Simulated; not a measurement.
InP: the change of pressure with volume scale

Periodic Kohn-Sham DFT of a crystal at fixed atoms, scaled to volume_scale times the given cell; pressure positive in compression, energy less spherical unpolarised free atoms, largest_vzz the field gradient of largest size among the nuclei. The results are calculated, by an electronic-structure code.

The cell before it is scaled or strained (space group Fm-3m, No. 225):
```
CELL_PARAMETERS angstrom
0.00000 2.85500 2.85500
2.85500 0.00000 2.85500
2.85500 2.85500 0.00000
ATOMIC_POSITIONS crystal
In 0.00000 0.00000 0.00000
P 0.50000 0.50000 0.50000
```

Settings of every row: method frozen-core PAW; functional PBEsol; relativity scalar; k mesh 11x11x11; filling fermi-dirac; smearing width 0.03 eV; wave cutoff 420 eV; paw set soft_2.

Atom start moment: 0 on all atoms.

Limits: PAW files made with PBE.

| row | volume scale | V (Å³/atom) | pressure (GPa) |
| --- | --- | --- | --- |
| 1 | 0.94 | 21.875 | -5.247 |
| 2 | 0.9405 | 21.887 | -5.278 |
| 3 | 0.96 | 22.34 | -6.401 |
| 4 | 0.97 | 22.573 | -6.909 |
| 5 | 0.98 | 22.806 | ? |
| 6 | 1 | 23.271 | -8.242 |
| 7 | 1.01 | 23.504 | -8.634 |
| 8 | 1.02 | 23.737 | -8.999 |
| 9 | 1.03 | 23.969 | -9.337 |
| 10 | 1.04 | 24.202 | -9.652 |
| 11 | 1.06 | 24.667 | -10.213 |

Question: what pressure should row 5 give?

Worked fit of pressure. Take u = (V_r/V)^(2/3) − 1 with V_r = 23.388 Å³ an atom, which is twice the finite (Eulerian) strain; such expansions in the strain, on which the Birch-Murnaghan equation of state is built, carry the rest volume and the bulk modulus. The shown rows have u = 0.04559, 0.04521, 0.03103, 0.02393, 0.00335, -0.00329, -0.00983, -0.01623, -0.02255, -0.03487. Least squares give pressure = −8.447 + 58.312 × u + 235.92 × u² + 529 × u³ GPa; a parabola predicts inner rows, each left out in turn, worse (root mean square 0.011 against 0.0058 GPa). The rows lie off it by 0.001, 0.002, -0.006, 0.000, 0.007, 0.002, -0.001, -0.003, -0.004, 0.003 (root mean square 0.0036 GPa). The withheld row has u = 0.01694, so the fit gives −8.447 + 58.312 × (0.01694) + 235.92 × (0.01694)² + 529 × (0.01694)³ = -7.389 GPa.

The calculation gave -7.374 GPa. The fit lies 0.015 GPa (0.3 % of the column's range) below it; its largest miss of a shown row is 0.007 GPa.

Time and hardware: 11 timed runs behind this (inputs of 2 atoms) needed 3.9 to 14 s of wall time each (median 4 s), on one thread of Arm Neoverse V1. Launch command: `dft run input.yaml --threads 1 --pin off --max-ram 3072MiB --backend cpu --events-out ev --progress --plain --runs-dir out`. The hosts were shared with other jobs. The program was a development build.
